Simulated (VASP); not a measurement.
Runs of VASP 6.6.1 on CsH. Symmetry: Fm-3m, No. 225, cubic system. The conventional cell has a = 6.433 Å, b = 6.433 Å, c = 6.433 Å, α = 90.00°, β = 90.00°, γ = 90.00°. Cs (site symmetry m-3m) has 6 H at 3.22 Å as nearest neighbours. H (site symmetry m-3m) is surrounded by 6 Cs at 3.22 Å. 

| task | spin | cell | k mesh | cutoff (eV) | smearing | k mesh for the DOS | occupations for the DOS | gap on the mesh (eV) | pressure (GPa) |
| --- | --- | --- | --- | --- | --- | --- | --- | --- | --- |
| single point | non-collinear, zero start, SOC | Fm-3m, 33.28 Å³/atom | 8 × 8 × 8 | 520 | gaussian 0.02 eV | - | - | - | 0.0 |
| single point | off | Fm-3m, 33.28 Å³/atom | 8 × 8 × 8 | 520 | gaussian 0.02 eV | - | - | (a) | 0.0 |
| single point | off | Fm-3m, 32.4 Å³/atom | 6 × 6 × 6 | 520 | gaussian 0.1 eV | - | - | 2.31 | 0.3 |
| relaxation of cell and atoms | off | relaxed | 8 × 8 × 8 | 600 | gaussian 0.02 eV | - | - | 2.35 | 0.0 |

Alike in all rows: level PBE; potentials or basis VASP PAW PBE potentials, release 64 (Cs_sv, H).

Problem. Fill in the values left out.

Solution. (a) 2.34.

Caveats: spin-orbit coupling is left out, which moves the levels of the heavy elements (some runs).

A k mesh can miss the band edges, and rows without SOC leave out spin-orbit coupling on Cs.

Wall-clock times with 2 atoms in the input: PBE single point (2 runs), 14 to 30 s each; PBE cell relaxation, 50 s; PBE single point with spin-orbit coupling, 2.2 min. They ran on one MPI rank of Intel Xeon Platinum 8488C (Sapphire Rapids). Launch command of the longest: `mpirun -np 1 vasp_ncl > vasp.out`. The times give a sense of scale, and aren't a controlled comparison. The hosts were shared with other jobs.
